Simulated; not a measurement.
Mg₃As₂ (P-3m1) under several functionals

Plane-wave DFT with scalar-relativistic PAW potentials. The same structure was relaxed (cell and atoms, symmetry kept) in separate runs at each level. No spin polarisation.

```tsv
level	cutoff (eV)	k mesh	V (Å³/atom)	a (Å)	c (Å)	gap (eV)	B0 (GPa)
PBE+D3(BJ)	420	9×9×4	20.562	4.230	6.634	0.94	–
r2SCAN	500	9×9×4	21.179	4.260	6.737	1.42	58
PBE	420	9×9×4	21.623	4.296	6.765	0.86	–
```

Problem. Where does LDA (420 eV, k mesh 9×9×4) fall?

Solution. V (Å³/atom) 20.324, a (Å) 4.212, c (Å) 6.615, gap (eV) 0.88. Its volume is the smallest of the set. The usual order of volumes, LDA < PBE, holds here (20.324, 21.623 Å³/atom). As a rule LDA overbinds; PBE's gradient term for exchange weakens bonds. Adding D3 to PBE changes the volume by -4.9 %; the term is attractive, so it pulls cells in. In ionic crystals its C6 for cations, set by coordination number and not by charge, is often too large, so it can pull in too far. r2SCAN lies 2.1 % under PBE in volume. Each gap belongs to its own cell, so it mixes the functional's effect with that of the volume; gaps are the least found on the k mesh or on a band path.

An odd mesh misses points on the zone edge, so a gap read on it can be too wide.

Run times: 8 of the runs behind this (inputs of 5 atoms) took 41 to 72 s of wall time each (median 49 s), on one thread of Arm Neoverse V1 or Intel Xeon Platinum 8488C (Sapphire Rapids). Among them: LDA cell relaxation, 41 s; r2SCAN cell relaxation, 72 s. The times give a sense of scale, and aren't a controlled comparison. The hosts were shared, so the times are rough. The program was a development build.
